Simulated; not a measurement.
## Defects and dopants in La2Ni2I

Calculated with a plane-wave PAW code (scalar-relativistic, PAW set soft_2), not measured. The host crystal, relaxed (Kohn–Sham gap 0.00 eV):

Space group P-6m2 (No. 187). a = 4.063 Å, b = 4.063 Å, c = 8.700 Å, α = 90.00°, β = 90.00°, γ = 120.00°
| atom | site | symmetry | x | y | z |
| --- | --- | --- | --- | --- | --- |
| I | 1f | -6m2 | 0.6667 | 0.3333 | 0.5000 |
| La | 2g | 3m. | 0.0000 | 0.0000 | 0.2109 |
| Ni | 1c | -6m2 | 0.3333 | 0.6667 | 0.0000 |
| Ni | 1e | -6m2 | 0.6667 | 0.3333 | 0.0000 |

Atoms are relaxed in small periodic supercells at the host's cell. Formation energies are those of the neutral defect, with atoms from and to the elements' standard states and no corrections; they are left out where an element with a U changes, an open 4f shell is known to end too high at times, atoms moved far or the cell holds a carrier in a band. Distances are those to the atoms of the nearest element, out to 1.25 times the shortest (mean and range); atoms of other elements can lie among them. They are left out where the atom moved off its site or the cell is too small to hold the shell. Moments under 0.05 μB aren't shown.

| defect | method | host atoms | formation energy (eV) | nearest element, host → defect (Å) | notes |
| --- | --- | --- | --- | --- | --- |
| Cu on a La site | PBEsol | 20 | – | – | b c |
| Se on a I site | PBEsol | 20 | -0.60 | 6 La: 3.44 → 3.33 | b |
| Yb on a Ni site | PBEsol | 20 | ? | ? | a d e |
| La vacancy | PBEsol | 20 | 2.76 | 6 Ni: 2.98 → 2.98 | b |

Notes: a, 4f shell without a U, which puts 4f levels too near the Fermi level; b, a metal with Cr, Mn, Fe, Co or Ni was run without spin, and may be magnetic; c, atoms moved by 0.8 Å or more, so the name tells the start and not the end, and no energy is given; d, the moment set at the start was not kept; e, open f or d shells may hold a state above the lowest.

Q: Fill in the withheld row.

A: formation energy (eV): 1.32; nearest element, host → defect (Å): 3 Ni: 2.35 → 2.51.

Among the PBEsol rows the formation energy rises in the order Se on a I site (-0.60), Yb on a Ni site (1.32), La vacancy (2.76).

Caveats: one start alone; small cells.

Wall time of the runs, where recorded: PBEsol single point (4 runs, 20 atoms), 9.2 to 16 s each; PBEsol cell relaxation (4 runs, 5 atoms), 21 to 26 s each; PBEsol relaxation (4 runs, 19 to 20 atoms), 2.6 to 11 min each. They ran on 8 threads of Arm Neoverse V1 or Arm Neoverse V2. Launch command: `dft run input.yaml --threads 8 --pin off --max-ram 14336MiB --backend cpu --events-out ev --progress --plain --runs-dir out`. This isn't a like-for-like benchmark. The machines were shared, so the times are rough. The program was a development build.
